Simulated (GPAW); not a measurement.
# ZnO (zincite) (P6_3mc) in GPAW: electron localisation function with PBE

Aim: the electron localisation function of ZnO (zincite) with PBE.

Program: GPAW 26.7.0. These are calculated values, not measurements. Logs are shortened: lines on timing, memory, paths and dates and some standing lists are left out, and cuts for length are marked. The log counts tension as positive stress, the text compression.

**Experimental background.**

From “Electronic structure of alkaline earth and post-transition metal oxides”, 2009, arxiv:0908.1581, for a bulk crystal of ZnO: band gap 3.37 eV.

How close the calculation comes is told below.

### Step 1. The crystal as given

The structure is hexagonal, space group P6_3mc (No. 186). Conventional cell: a = 3.249 Å, b = 3.249 Å, c = 5.206 Å, α = 90.00°, β = 90.00°, γ = 120.00°. Zn (site symmetry 3m) has 4 O at 1.97 to 1.98 Å as nearest neighbours. O (site symmetry 3m) is surrounded by 4 Zn at 1.97 to 1.98 Å.

### Step 2. Electron localisation function, PBE

run.py

```python
from ase.dft.bandgap import bandgap
from ase.io import write
from ase.spacegroup import crystal
from ase.units import Bohr, GPa
from gpaw import GPAW, PW
from gpaw.elf import elf_from_dft_calculation

# Zn 2b
# O 2b
atoms = crystal(['Zn', 'O'],
                basis=[[0.6666666667, 0.3333333333, 0.0],
                       [0.3333333333, 0.6666666667, 0.87901]],
                spacegroup=186, setting=1,  # P6_3mc
                cellpar=[3.249308, 3.249308, 5.205709, 90.0, 90.0, 120.0],
                primitive_cell=True)

calc = GPAW(mode=PW(680),
            xc='PBE',
            kpts={'size': (6, 6, 3), 'gamma': True},
            occupations={'name': 'fermi-dirac', 'width': 0.01},
            nbands=31,
            convergence={'density': 1e-05, 'energy': 1e-05},
            maxiter=150,
            txt='gpaw.txt')
atoms.calc = calc
energy = atoms.get_potential_energy()
forces = atoms.get_forces()
stress = atoms.get_stress()
calc.write('gs.gpw')
write('result.traj', atoms)
print(f'Energy: {energy:.6f} eV')
print('Forces (eV/A):')
print(forces.round(4))
print('Stress (GPa):', (stress / GPa).round(3))
print('Fermi level:', round(calc.get_fermi_level(), 4), 'eV')
print(f'Gap: {bandgap(calc)[0]:.4f} eV, direct: {bandgap(calc, direct=True)[0]:.4f} eV')

# fields on the real-space grid
write('density.cube', atoms, data=calc.get_pseudo_density() * Bohr**3)
write('potential.cube', atoms, data=calc.get_electrostatic_potential())
write('elf.cube', atoms, data=elf_from_dft_calculation(calc).data)
```

Potentials or basis: GPAW PAW data sets (gpaw-data 1.2.1), pw.

On the command line:

```sh
$ OMP_NUM_THREADS=1 python run.py
```

gpaw.txt:

```text
__  _  _
 | _ |_)|_||  |
 |__||  | ||/\| - 26.7.0

Input parameters:
  mode=PW(ecut=680.0),
  convergence={'density': 1e-05, 'energy': 1e-05},
  kpts=MonkhorstPack(size=(6, 6, 3), gamma=True),
  maxiter=150,
  nbands=31,
  occupations=Occupations(name='fermi-dirac', width=0.01),
  xc=XC(name='PBE')

Diagonalizing LCAO Hamiltonian
Converting LCAO to pw mode

        O

        Zn

           O

           Zn

Atoms  # Å, Bohr magnetons
|   | symbol |         x |        y |        z |    initial magnetic moments |
|---|--------|-----------|----------|----------|-----------------------------|
| 0 |     Zn |  1.624654 | 0.937994 | 0.000000 | ( 0.0000,  0.0000,  0.0000) |
| 1 |     Zn | -0.000000 | 1.875989 | 2.602854 | ( 0.0000,  0.0000,  0.0000) |
| 2 |      O | -0.000000 | 1.875989 | 4.575870 | ( 0.0000,  0.0000,  0.0000) |
| 3 |      O |  1.624654 | 0.937994 | 1.973016 | ( 0.0000,  0.0000,  0.0000) |

Unit cell  # Å
| periodic |         x |        y |        z |  lengths |     angles |
|----------|-----------|----------|----------|----------|------------|
|      yes |  3.249308 | 0.000000 | 0.000000 | 3.249308 |  90.000000 |
|      yes | -1.624654 | 2.813983 | 0.000000 | 3.249308 |  90.000000 |
|      yes |  0.000000 | 0.000000 | 5.205709 | 5.205709 | 120.000000 |

Number of symmetries: 6
Symmetry operations  # r_c * U_cc + t_c -> r_c
|   | kind |            matrix            |
|---|------|------------------------------|
| 0 |  σ   |  1, 1, 0,  0,-1, 0,  0, 0, 1 |
| 1 |  E   |  1, 0, 0,  0, 1, 0,  0, 0, 1 |
| 2 |  C3  |  0, 1, 0, -1,-1, 0,  0, 0, 1 |
| 3 |  σ   |  0,-1, 0, -1, 0, 0,  0, 0, 1 |
| 4 |  σ   | -1, 0, 0,  1, 1, 0,  0, 0, 1 |
| 5 |  C3  | -1,-1, 0,  1, 0, 0,  0, 0, 1 |

BZ-sampling:
  Number of BZ points: 108
  Number of IBZ points: 17

  Monkhorst-Pack size: [6, 6, 3]
  Monkhorst-Pack shift: [0.08333333333333333, 0.08333333333333333, 0.0]

K-points  # in reciprocal-cell coordinates
|     |                                coordinates |     weight |
|-----|--------------------------------------------|------------|
|   0 | (  0.00000000,   0.00000000,   0.00000000) | 0.00925926 |
|   1 | (  0.00000000,   0.00000000,   0.33333333) | 0.01851852 |
|   2 | (  0.16666667,   0.00000000,  -0.33333333) | 0.05555556 |
|   3 | (  0.16666667,   0.00000000,   0.00000000) | 0.05555556 |
|   4 | (  0.16666667,   0.00000000,   0.33333333) | 0.05555556 |
|   5 | (  0.33333333,  -0.16666667,   0.00000000) | 0.05555556 |
|   6 | (  0.33333333,  -0.16666667,   0.33333333) | 0.11111111 |
|   7 | (  0.33333333,   0.00000000,  -0.33333333) | 0.05555556 |
|   8 | (  0.33333333,   0.00000000,   0.00000000) | 0.05555556 |
|   9 | (  0.33333333,   0.00000000,   0.33333333) | 0.05555556 |
| ... |                                            |            |
|  16 | (  0.50000000,   0.50000000,   0.33333333) | 0.05555556 |

Plane wave coefficients: 1928
Cutoff: 680.0 eV

Spin-components: 1 (collinear spins)
Bands:           31
Projectors:      22
Spin-degeneracy: 2
Datatype:        complex128

Parallelization:
  kpt:    1
  domain: 1
  band:   1

Density:
  Valence electrons: 36.0
  Components: 1
  Grid points: [20 20 32]
  Charge: 0.0  # |e|

Potential:
  Grid points: [20 20 32]

species:
  Zn:
    name:    Zinc
    Z:       30.0
    valence: 12
    core:    18
    charge:  0.0  # [|e|]
    compensation charges:
      type: gauss
      rc: 0.37  # [Å]
      lmax: 2
    cutoffs:
      filter: 2.14  # [Å]
      core: 2.28  # [Å]
    projectors
    | kind |    occ | energy [eV] | rcut [Å] |
    |------|--------|-------------|----------|
    |   4s |  2.000 |      -5.977 |    1.286 |
    |   4p |  0.000 |      -1.117 |    1.270 |
    |   3d | 10.000 |     -10.142 |    1.180 |
    |    s |        |      21.234 |    1.286 |
    |    p |        |      26.095 |    1.270 |
    |    d |        |      17.070 |    1.180 |

    Using partial waves for Zn as LCAO basis

  O:
    name:    Oxygen
    Z:       8.0
    valence: 6
    core:    2
    charge:  0.0  # [|e|]
    compensation charges:
      type: gauss
      rc: 0.21  # [Å]
      lmax: 2
    cutoffs:
      filter: 1.17  # [Å]
      core: 0.83  # [Å]
    projectors
    | kind |    occ | energy [eV] | rcut [Å] |
    |------|--------|-------------|----------|
    |   2s |  2.000 |     -23.961 |    0.688 |
    |   2p |  4.000 |      -9.029 |    0.598 |
    |    s |        |       3.251 |    0.688 |
    |    p |        |      18.182 |    0.598 |
    |    d |        |       0.000 |    0.619 |

    Using partial waves for O as LCAO basis

Reference energy: -101804.357908  # eV

eigensolver:
  PPCG
  Converge bands: occupied
  niter=2

density mixing:
  MSR1-Mixer
  Pratt-step length: 0.05
  Maximum mixing coefficient: 0.75
  Old densities: 10
  SVD Regularization: 0.005
  Good broyden scale: 1.0
  Trust region scale: 1.0
  Backstep threshold: 4.0
  History deletion threshold: 6.0
  Fourier metric: weight=20.0, sigma=0.015

occupation numbers:
  Fermi-Dirac:
    width: 0.0100  # eV

poisson solver:
  ecut: 5440.0  # eV

xc functional:
  name: PBE with 2 nearest neighbor stencil

convergence criteria:
- Maximum integral of absolute [dens]ity change: 1e-05 electrons / valence electron
- Maximum [total energy] change in last 3 cyles: 1e-05 eV / valence electron
- Maximum integral of absolute [eigenst]ate change: 4e-08 eV^2 / valence electron
maximum number of iterations: 150

SCF iterations
|iter     | |      energy | eigst |  dens |
|---------|-|-------------|-------|-------|
|iter:   1| |  -21.564055 | +0.34 |       |
|iter:   2| |  -20.659240 | -1.52 | -0.98 |
|iter:   3| |  -18.445778 | -0.45 | -1.04 |
|iter:   4| |  -18.442644 | -3.01 | -1.62 |
|iter:   5| |  -18.448073 | -2.65 | -1.87 |
|iter:   6| |  -18.448191 | -4.45 | -2.92 |
|iter:   7| |  -18.448321c| -5.18 | -3.28 |
|iter:   8| |  -18.448346c| -5.60 | -3.65 |
|iter:   9| |  -18.448346c| -7.21 | -4.49 |
|iter:  10| |  -18.448346c| -8.18c| -4.83 |
|iter:  11| |  -18.448346c| -8.11c| -5.11c|

Converged in 11 steps
Energy contributions relative to reference atoms: (reference = -101804.357908)

Energy contributions:
  Kinetic:          43.120697
  Coulomb:         -37.749033
  Zero:              0.350901
  External:          0.000000
  Xc:              -24.170911
  Entropy:          -0.000000
  Spinorbit:         0.000000
  ----------------------------
  Free energy:     -18.448346
  Extrapolated:    -18.448346

dipole moment: (0.000000, 0.000000, -8.252336)  # |e|*Ang

Fermi level: 4.328
Eigenvalues  # (at kpt = [0.000, 0.000, 0.000])
| band index |      eig [eV] | occ [0-2] |
|------------|---------------|-----------|
|          0 |       -14.131 |     2.000 |
|        ... |               |           |
|         10 |        -0.365 |     2.000 |
|         11 |        -0.365 |     2.000 |
|         12 |        -0.098 |     2.000 |
|         13 |         3.109 |     2.000 |
|         14 |         3.109 |     2.000 |
|         15 |         3.847 |     2.000 |
[... 8 lines left out ...]
|         24 |        18.038 |     0.000 |
|         25 |        18.038 |     0.000 |
|        ... |               |           |
|         30 |        23.813 |     0.000 |

Gap: 0.794 eV
Transition (v -> c):
  (s=0, k=0, n=17, [0.00, 0.00, 0.00]) -> (s=0, k=0, n=18, [0.00, 0.00, 0.00])
No difference between direct/indirect transitions

Forces  # eV/Ang
|        x |        y |        z |
|----------|----------|----------|
| -0.00000 |  0.00000 | -0.07342 |  # Zn   0
|  0.00000 |  0.00000 | -0.07341 |  # Zn   1
| -0.00000 |  0.00000 |  0.07249 |  # O    2
|  0.00000 | -0.00000 |  0.07250 |  # O    3

Stress tensor  # eV/Ang^3
|         x |         y |         z |
|-----------|-----------|-----------|
| -0.021445 |  0.000000 | -0.000000 |
|  0.000000 | -0.021445 |  0.000000 |
| -0.000000 |  0.000000 | -0.031911 |

# Writing to gs.gpw (mode='')
```

Run time: 16 s. Hardware: 1 thread of Arm Neoverse V2, shared host; peak memory 0.17 GiB.

What came out:

* Free energy: -18.4483 eV
* Pressure: 4.0 GPa
* Largest force: 0.073 eV/Å
* Band gap on the k mesh: 0.79 eV, direct

Forces on the atoms (eV/Å):
```
Zn   0.000  0.000 -0.073
Zn   0.000  0.000 -0.073
O    0.000  0.000  0.072
O    0.000  0.000  0.072
```

Caveat: the k mesh is coarse; the cutoff is short for stress and forces, so pressures can be off by a GPa or more.

### Step 3. Against experiment

Step 2. Against the measured gap of ZnO, 3.37 eV (quoted in “Electronic structure of alkaline earth and post-transition metal oxides”, 2009, arxiv:0908.1581), the calculated 0.79 eV is off by -2.58 eV. So large a miss can be the level of theory's own, or it may mean another phase, state or a wrong row. The value is that of PBE, without temperature or zero-point motion. Semilocal functionals fall short of measured gaps as a rule.
